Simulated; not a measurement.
## Cl: the effect of functional

Crystal: Cl.

```
Cl
1.0
     3.16583   -2.26490    0.00000
     3.16583    2.26490    0.00000
     0.00000    0.00000    8.26437
Cl
4
Direct
  0.37000 0.63000 0.40000
  0.13000 0.87000 0.90000
  0.63000 0.37000 0.60000
  0.87000 0.13000 0.10000
```

The cell isn't the ideal one: volume scaled by 1.02.

Alike in all runs:

- Program: an electronic-structure code
- Task: single point
- Potentials or basis: all-electron LAPW, scalar-relativistic
- Basis error allowed: 0.002 eV/atom
- k mesh: 7 × 7 × 4
- Occupations: fermi-dirac, width 0.05 eV
- Spin: no spin polarisation

```tsv
functional	cutoff	gap on the mesh (eV)	pressure (GPa)	largest force (eV/Å)
LDA	280 eV (chosen from the basis error)	2.27	-2.8	0.40
PBEsol	279 eV (chosen from the basis error)	2.37	-1.3	0.38
r2SCAN	279 eV (chosen from the basis error)	?	?	?
```

Task: What does the run with functional r2SCAN give?

Result: gap on the mesh 2.80 eV; pressure -1.2 GPa; largest force 0.42 eV/Å.

Caveats: an odd mesh through Γ misses points on the zone boundary, where band edges often lie.

Wall time of the runs with 4 atoms in the input: PBEsol single point, 16 s; LDA single point, 16 s; r2SCAN single point, 20 s. They ran on 2 threads of Arm Neoverse V2. The times give a sense of scale, and aren't a controlled comparison. The hosts were shared, so the times are rough. The program was a development build.
